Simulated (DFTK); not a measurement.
Crystal: TlCl.

```
Tl Cl
1.0
     3.83400    0.00000    0.00000
     0.00000    3.83400    0.00000
     0.00000    0.00000    3.83400
Tl Cl
1 1
Direct
  0.00000 0.00000 0.00000
  0.50000 0.50000 0.50000
```

Base run:

```yaml
Program: DFTK 0.8.2
Functional: PBEsol
Potentials_or_basis: dojo.nc.sr.pbesol.v0_4_1.standard.upf (PBEsol)
Cutoff: 1007 eV
k_mesh: 7 × 7 × 7
Occupations: fermi-dirac, width 0.05 eV
Spin: no spin polarisation
```

Its results: band gap on the k mesh 2.42 eV, direct; pressure -1.4 GPa.

Problem. The run is repeated on the same cell with these changes: functional from PBEsol to PBE; potentials or basis from dojo.nc.sr.pbesol.v0_4_1.standard.upf (PBEsol) to dojo.nc.sr.pbe.v0_4_1.standard.upf (PBE). What comes out?

Solution. Band gap on the k mesh 2.54 eV, direct; pressure 1.2 GPa.

Caveats: spin-orbit coupling is left out, which as a rule narrows the gap of such compounds by several tenths of an eV; an odd mesh through Γ misses points on the zone boundary, where band edges often lie.

Wall times with 2 atoms in the input: PBE single point, 95 s on one thread of Intel Xeon 6975P-C (Granite Rapids); PBEsol single point, 5.6 min on one thread of Intel Xeon at 2.5 GHz (Skylake/Cascade Lake). Launch command: `julia --threads=1 run.jl`. This isn't a like-for-like benchmark. The hosts were shared with other jobs.
